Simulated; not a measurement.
SnPt: the effect of functional

SnPt:

```
CELL_PARAMETERS angstrom
4.10140 0.00000 0.00000
-2.05070 3.55192 0.00000
0.00000 0.00000 5.44050
ATOMIC_POSITIONS crystal
Pt 0.00000 0.00000 0.50000
Pt 0.00000 0.00000 0.00000
Sn 0.66667 0.33333 0.75000
Sn 0.33333 0.66667 0.25000
```

Alike in all runs:

```yaml
Program: an electronic-structure code
Task: equation of state
Potentials_or_basis: built-in PAW
k_mesh: 8 × 8 × 5
Occupations: fermi-dirac, width 0.05 eV
Spin: no spin polarisation
```

**Question.** One run gave: V0 of scaled cells 19.59 Å³/atom; B0 159 GPa. Which functional did it use?
A. PBEsol
B. LDA
C. r2SCAN

**Answer.** B.

```csv
functional,cutoff,V0 of scaled cells (Å³/atom),B0 (GPa)
LDA,420 eV,19.59,159
PBEsol,420 eV,20.02,149
r2SCAN,500 eV,20.29,147
```

Caveats: the cell was scaled at fixed shape and fractional positions, which overstates the stiffness of a crystal with free parameters, most of all of layers and chains; the PAW data sets come from PBE, with cores solved anew for the run's functional, which leaves a small shift of forces and pressure.

Not every run made on this cell is shown here.

Wall-clock times with 4 atoms in the input: LDA equation of state, 26 s; PBEsol equation of state, 28 s; r2SCAN equation of state, 65 s. They ran on one thread of Intel Xeon at 2.3 GHz. The times give a sense of scale, and aren't a controlled comparison. The hosts were shared with other jobs. The program was a development build.
